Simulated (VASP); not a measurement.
SnAu (Yuanjiangite):

```xyz
4
Lattice="4.3140 0.0000 0.0000 -2.1570 3.7360 0.0000 0.0000 0.0000 5.5120" Properties=species:S:1:pos:R:3 pbc="T T T"
Sn    0.0000    2.4907    1.3780
Sn    2.1570    1.2453    4.1340
Au    0.0000    0.0000    0.0000
Au    0.0000    0.0000    2.7560
```

| Item | Value |
| --- | --- |
| Program | VASP 6.6.1 |
| Task | relaxation of cell and atoms |
| Functional | PBE |
| Dispersion | D3(BJ) |
| Potentials or basis | VASP PAW PBE potentials, release 64 (Sn_d, Au) |
| Cutoff | 600 eV |
| k mesh | 12 × 12 × 7 |
| Occupations | methfessel-paxton, width 0.1 eV |
| Spin | no spin polarisation |

At the start: pressure 2.8 GPa; volume 22.21 Å³/atom.

Where does the relaxation end?

Over 6 steps the energy falls by 6.6 meV/atom and the volume is 22.88 Å³/atom (+3.0 %); space group P6_3/mmc (No. 194, to 0.05 Å).

The path:
```
step  energy change (eV)  largest force (eV/Å)  pressure (GPa)  volume (Å³)
   1              0.0000                0.0000            2.82        88.84
   2             -0.0100                0.0000           -2.07        93.96
   3             -0.0253                0.0000           -0.05        91.65
   4             -0.0253                0.0000           -0.13        91.70
   5             -0.0262                0.0000           -0.11        91.63
   6             -0.0266                0.0000           -0.06        91.53
```

Final structure:
```xyz
4
Lattice="4.3345 0.0000 0.0000 -2.1673 3.7538 0.0000 0.0000 0.0000 5.6255" Properties=species:S:1:pos:R:3 pbc="T T T"
Sn    0.0000    2.5025    1.4064
Sn    2.1673    1.2513    4.2191
Au    0.0000    0.0000    0.0000
Au    0.0000    0.0000    2.8128
```

Caveat: pairwise dispersion overbinds metals, which lowers pressure and volume.

Timing: the PBE+D3(BJ) cell relaxation behind this (4 atoms in its input) needed 7.8 min of wall time on one MPI rank of Intel Xeon Platinum 8488C (Sapphire Rapids). The command was `mpirun -np 1 vasp_std > vasp.out`. The host was shared with other jobs, which can slow a run.
